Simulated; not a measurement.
CaF$_{2}$ under strain

Computed with DFT r2SCAN, scalar-relativistic, plane waves, PAW. Run with 500 eV cutoff, 6×6×4 k-mesh, Gaussian smearing of 0.02 eV, no spin polarisation.

The relaxed crystal:

```
CELL_PARAMETERS angstrom
2.71961 2.71961 0.00000
-2.71961 2.71961 0.00000
0.00000 0.00000 5.43922
ATOMIC_POSITIONS crystal
Ca 0.00000 0.00000 0.00000
Ca 0.50000 0.50000 0.50000
F 0.50000 0.00000 0.75000
F 0.00000 0.50000 0.75000
F 0.00000 0.50000 0.25000
F 0.50000 0.00000 0.25000
```

Deformation: shear that moves c along a by the strain times its height over the a-b plane, the cell held and the atoms relaxed, all within the symmetry that the strain leaves. Energies are extrapolated to zero smearing. Gaps are generalised Kohn–Sham gaps over the whole zone.

Q: Give the structure at +8.0 %.

A:
```
CELL_PARAMETERS angstrom
2.71961 2.71961 0.00000
-2.71961 2.71961 0.00000
0.30769 0.30769 5.43922
ATOMIC_POSITIONS crystal
Ca 0.00000 0.00000 0.00000
Ca 0.50000 0.50000 0.50000
F 0.50768 0.00000 0.74858
F 0.99232 0.50000 0.75142
F 0.00768 0.50000 0.24858
F 0.49232 0.00000 0.25142
```
Space group C2/m (12), 9.4 meV/atom over the relaxed crystal.

Run times: 12 of the runs behind this (inputs of 6 atoms) took 5.9 s to 1.8 min of wall time each (median 1.7 min), on one thread of AMD EPYC (Zen 3) or Intel Xeon Platinum 8488C (Sapphire Rapids). The hosts were shared, so the times are rough. The program was a development build.
